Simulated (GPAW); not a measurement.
Write an ASE script for GPAW 26.7.0 that does the following.

```
Task                : dielectric tensor
Functional          : PBE
Potentials or basis : GPAW PAW data sets (gpaw-data 1.2.1)
Cutoff              : 600 eV
Basis               : pw
k mesh              : 6 × 6 × 6
Occupations         : fermi-dirac, width 0.001 eV
Spin                : no spin polarisation
Response ecut       : 80 eV
Maxiter             : 150
Response k mesh     : 18 × 18 × 18
Response bands      : 56
Kernels             : ["RPA", "LR0.3", "Bootstrap"]
Coarser k mesh      : 13 × 13 × 13
```

Crystal: WO3.

```
CELL_PARAMETERS angstrom
3.80620 0.00000 0.00000
0.00000 3.80620 0.00000
0.00000 0.00000 3.80620
ATOMIC_POSITIONS crystal
W 0.00000 0.00000 0.00000
O 0.50000 0.00000 0.00000
O 0.00000 0.50000 0.00000
O 0.00000 0.00000 0.50000
```

The cell comes from a database or a generator and needn't be the stable form of this composition.

One way to write it, as run:

run.py

```python
import numpy as np
from ase import Atoms
from ase.dft.bandgap import bandgap
from ase.io import write
from gpaw import GPAW, PW
from gpaw.response.df import DielectricFunction

atoms = Atoms(['W', 'O', 'O', 'O'],
              cell=[[3.80620475, 0.0, 0.0],
                    [0.0, 3.80620475, 0.0],
                    [0.0, 0.0, 3.80620475]],
              scaled_positions=[[0.0, 0.0, 0.0],
                                [0.5, 0.0, 0.0],
                                [0.0, 0.5, 0.0],
                                [0.0, 0.0, 0.5]],
              pbc=True)

calc = GPAW(mode=PW(600),
            xc='PBE',
            kpts={'size': (6, 6, 6), 'gamma': True},
            occupations={'name': 'fermi-dirac', 'width': 0.001},
            nbands=30,
            convergence={'density': 1e-06},
            maxiter=150,
            txt='gpaw.txt')
atoms.calc = calc
energy = atoms.get_potential_energy()
calc.write('gs.gpw')
write('result.traj', atoms)
print(f'Energy: {energy:.6f} eV')
print('Fermi level:', round(calc.get_fermi_level(), 4), 'eV')
print(f'Gap: {bandgap(calc)[0]:.4f} eV, direct: {bandgap(calc, direct=True)[0]:.4f} eV')

for size in [(13, 13, 13), (18, 18, 18)]:
    name = 'x'.join(str(n) for n in size)
    dense = calc.fixed_density(kpts={'size': size, 'gamma': True},
                               nbands=62, convergence={'bands': 56, 'eigenstates': 1e-7},
                               update_fermi_level=True, txt=f'dense-{name}.txt')
    dense.write(f'{name}.gpw', mode='all')
    df = DielectricFunction(f'{name}.gpw', frequencies=np.array([0.0]), hilbert=False, eta=0.001,
                            ecut=80, nbands=56, intraband=False, txt=f'df-{name}.txt')
    for xc in ['RPA', 'LR0.3', 'Bootstrap']:
        for direction in ['x', 'y', 'z', [0, 1, 1], [1, 0, 1], [1, 1, 0]]:
            e0, e = df.get_macroscopic_dielectric_constant(xc=xc, direction=direction)
            print(f'{name} {xc} {direction}: {e0:.4f} without, {e:.4f} with local fields')
```

Potentials or basis: GPAW PAW data sets (gpaw-data 1.2.1), pw.

Launch:

```console
$ OMP_NUM_THREADS=1 python run.py
```

It gave:

| Item | Value |
| --- | --- |
| Band gap on the k mesh | 0.61 eV, indirect (least direct gap 1.64 eV) |
| Electronic dielectric tensor (diagonal) | 7.72 |

Caveat: the gap is small at this level, which inflates the dielectric constant; the long-wavelength limit can be off by several per cent where d states take part; spin-orbit coupling is left out, which moves the levels of the heavy elements.

It took 14 min on 1 thread of Intel(R) Xeon(R) Platinum 8259CL CPU @ 2.50GHz (Skylake/Cascade Lake), with other jobs on the host, peak memory 1 GiB.
